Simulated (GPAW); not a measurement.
The system is AlP.

```
P Al
1.0
     0.00000    2.72550    2.72550
     2.72550    0.00000    2.72550
     2.72550    2.72550    0.00000
P Al
1 1
Direct
  0.75000 0.75000 0.75000
  0.00000 0.00000 0.00000
```

Program: GPAW 26.7.0. Alike in all runs: task single point; no spin polarisation; cell as given; k mesh 8 × 8 × 8; cutoff (eV) 600; smearing fermi-dirac 0.05 eV.

Q: Order these runs on this cell by their pressure, lowest first.
A. level PW91; potentials or basis PAW data sets generated in the run's folder for this functional, pw
B. level revPBE; potentials or basis the program's PAW data sets (release 1.2.1) made for this functional, pw
C. level LDA; potentials or basis the program's PAW data sets (release 1.2.1) made for this functional, pw

A: C (-0.7 GPa), A (2.7 GPa), B (4.2 GPa).

Runs at the PBE level aren't shown here.

Wall times with 2 atoms in the input: LDA single point, 12 s; revPBE single point, 12 s; PW91 single point, 14 s. They ran on one thread of Arm Neoverse V1. Each time covers all that its run computed. The hosts were shared with other jobs, which can slow a run.
